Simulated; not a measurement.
Runs of the program on AlP. It takes space group F-43m (No. 216, cubic). The conventional cell has a = 5.451 Å, b = 5.451 Å, c = 5.451 Å, α = 90.00°, β = 90.00°, γ = 90.00°. P (site symmetry -43m) is surrounded by 4 Al at 2.36 Å. Al (site symmetry -43m) has 4 P at 2.36 Å as nearest neighbours.

```tsv
level	gap on the mesh (eV)	pressure (GPa)	relaxed volume (Å³/atom)
BLYP	1.93	0.0	(c)
revPBE	1.72	0.0	21.18
PBEsol	1.45	0.0	(b)
LDA	1.42	0.0	(a)
RPBE	1.75	0.0	21.29
```

Alike in all rows: task relaxation of cell and atoms; potentials or basis all-electron LAPW, scalar-relativistic; no spin polarisation; cell relaxed; k mesh 8 × 8 × 8; smearing fermi-dirac 0.05 eV; basis error allowed 0.001 eV/atom.

Question: Fill in the values left out.

Answer: (a) 20.05; (b) 20.45; (c) 21.51.

A k mesh can miss the band edges.

Runs at the PBE level aren't shown here.

Cost: 5 timed runs behind this (inputs of 2 atoms) took 23 to 36 s of wall time each (median 33 s), on one thread of Intel Xeon at 2.5 GHz (Skylake/Cascade Lake). The hosts were shared with other jobs. The program was a development build.
